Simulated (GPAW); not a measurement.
TbHg in GPAW: convergence with convergence criteria

Crystal: TbHg.

```
Hg Tb
1.0
     3.67800    0.00000    0.00000
     0.00000    3.67800    0.00000
     0.00000    0.00000    3.67800
Hg Tb
1 1
Direct
  0.00000 0.00000 0.00000
  0.50000 0.50000 0.50000
```

- Program: GPAW 26.7.0
- Task: convergence study
- Functional: PBE
- Potentials or basis: GPAW PAW data sets (gpaw-data 1.2.1)
- Cutoff: 800 eV
- Basis: pw
- k mesh: 6 × 6 × 6
- Occupations: fermi-dirac, width 0.05 eV
- Spin: collinear spin, ferromagnetic start
- Starting moments: [0.0, 6.0] μB

These are the settings of the first run; the series varies convergence criteria, with any setting tied to it.

Hardware: 1 thread of Arm Neoverse V1, with other jobs on the host.

```csv
convergence criteria,"energy less the tightest run, at zero smearing (meV/atom)",pressure (GPa),SCF cycles,CPU time (s),peak memory (GiB)
density=0.001 energy=0.01 eigenstates=0.0001,0.03,5.20,10,60,0.24
default,0.00,5.08,15,85,0.24
density=1e-05 energy=1e-05,0.00,5.08,16,90,0.24
density=1e-05 forces=0.0001,0.00,5.08,17,91,0.24
density=1e-06 energy=1e-06 eigenstates=1e-10,0.00,5.08,18,100,0.24
```

Against the tightest run, the energy stays within 1 meV/atom from density=0.001 energy=0.01 eigenstates=0.0001 on; the pressure stays within 0.1 GPa from default on. The tightest run that finished is the yardstick and may itself not be fully converged.

Caveat, for the tightest run too: one-centre terms of the f shell are cut off; the magnetic or orbital state may not be the lowest. The run has no spin-orbit coupling, so splittings on Hg, Tb are missing.
